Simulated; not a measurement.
The system is TbSb.

```
Tb Sb
1.0
     0.00000    3.08500    3.08500
     3.08500    0.00000    3.08500
     3.08500    3.08500    0.00000
Tb Sb
1 1
Direct
  0.50000 0.50000 0.50000
  0.00000 0.00000 0.00000
```

Alike in all runs: program unnamed; functional PBEsol; potentials or basis built-in PAW; cutoff 420 eV (not typed: the program's choice for these potentials); k mesh 8 × 8 × 8; occupations fermi-dirac, width 0.05 eV.

The same cell was started in several ways:

```csv
start,free energy over the lowest (meV/atom),net moment (μB),site or absolute moments (μB),gap
"collinear spin, ferromagnetic start of up to 6 μB",0.0,5.93,Tb +5.87; Sb -0.02,none (metal or under the smearing width)
"collinear spin, ferromagnetic start of up to 7.5 μB",0.0,5.93,Tb +5.87; Sb -0.02,none (metal or under the smearing width)
"collinear spin, random start of up to 0.21 μB",0.0,5.93,Tb +5.87; Sb -0.02,none (metal or under the smearing width)
no spin polarisation,2729.1,-,-,none (metal or under the smearing width)
```

Allowing spin polarisation gains 2729 meV/atom. A still lower state may exist.

Caveats: without U or exact exchange the f levels are misplaced, which can close gaps and shift moments and volumes; the magnetic or orbital state may not be the lowest (some runs); spin-orbit coupling is left out, which moves the levels of the heavy elements (some runs).

Run times: 4 timed runs behind this (PBEsol single point; inputs of 2 atoms) took 1.3 to 11 s of wall time each, on 2 threads of AMD EPYC 7R43 (Zen 3). Launch command: `dft run input.yaml --threads 2 --pin off --max-ram 5632MiB --backend cpu --events-out ev --progress --plain --runs-dir out`. The hosts were shared, and the program was a development build.
